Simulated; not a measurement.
**NbB: distorted cells**

The calculation used DFT PBE, scalar-relativistic, plane waves, PAW.

Plane waves to 420 eV, a k mesh through Γ of 14×14×14 on the computed 4-atom cell and Gaussian smearing (0.10 eV); no spin polarisation.

Reference cell:

```
CELL_PARAMETERS angstrom
1.64900 -4.36200 0.00000
1.64900 4.36200 0.00000
0.00000 0.00000 3.16600
ATOMIC_POSITIONS crystal
Nb 0.85400 0.14600 0.75000
Nb 0.14600 0.85400 0.25000
B 0.55600 0.44400 0.75000
B 0.44400 0.55600 0.25000
```

Each variant moves atoms of this cell by the vectors given, if any (Å), and then applies a symmetric strain (tensor components, Cartesian axes). The reference cell isn't relaxed at this level. Energies are per atom at zero smearing, counted from the lowest variant. Pressure is positive in compression.

1. strain (xx yy zz yz xz xy, %) -2.19 -9.21 1.76 0.00 0.00 0.00; moves: Nb1 (0.000, 0.316, 0.000); Nb2 (0.000, -0.316, 0.000); B3 (0.000, -0.159, 0.000); B4 (0.000, 0.159, 0.000)
2. strain (xx yy zz yz xz xy, %) -1.88 -0.10 -1.32 0.00 0.00 0.00; moves: Nb1 (0.000, -0.073, 0.000); Nb2 (0.000, 0.073, 0.000); B3 (0.000, 0.044, 0.000); B4 (0.000, -0.044, 0.000)
3. strain (xx yy zz yz xz xy, %) 2.59 -0.72 1.98 0.00 0.00 0.00; moves: Nb1 (0.000, 0.074, 0.000); Nb2 (0.000, -0.092, 0.000); B3 (0.000, 0.021, 0.000); B4 (0.000, -0.003, 0.000)
4. strain (xx yy zz yz xz xy, %) -4.88 -3.36 1.88 0.00 0.00 0.00; moves: Nb1 (0.000, -0.120, 0.000); Nb2 (0.000, 0.120, 0.000); B3 (0.000, -0.333, 0.000); B4 (0.000, 0.333, 0.000)
5. strain (xx yy zz yz xz xy, %) 0.32 1.28 2.30 0.00 0.00 0.00; moves: Nb1 (0.000, 0.072, 0.000); Nb2 (0.000, -0.072, 0.000); B3 (0.000, 0.346, 0.000); B4 (0.000, -0.346, 0.000)
6. strain (xx yy zz yz xz xy, %) -2.07 -1.44 -3.26 0.00 0.00 0.00; moves: Nb1 (0.000, -0.141, 0.000); Nb2 (0.000, 0.141, 0.000); B3 (0.000, -0.002, 0.000); B4 (0.000, 0.002, 0.000)

| result | ΔE (meV/atom) | P (GPa) | largest force (eV/Å) |
| --- | --- | --- | --- |
| A | 0.0 | 16.16 | 2.20 |
| B | 1435.1 | 70.58 | 14.73 |
| C | 383.9 | 5.57 | 4.10 |
| D | 5.5 | -6.80 | 2.49 |
| E | 157.5 | 33.44 | 4.77 |
| F | 249.2 | 31.18 | 1.96 |

(1) Which variant gave which result?

## Answers

(1) A is 2, B is 1, C is 5, D is 3, E is 6, F is 4.

Time and hardware: 6 timed runs behind this (PBE single point; inputs of 4 atoms) took 8.8 to 22 s of wall time each (median 11 s), on one thread (processor not recorded). The program was a development build.
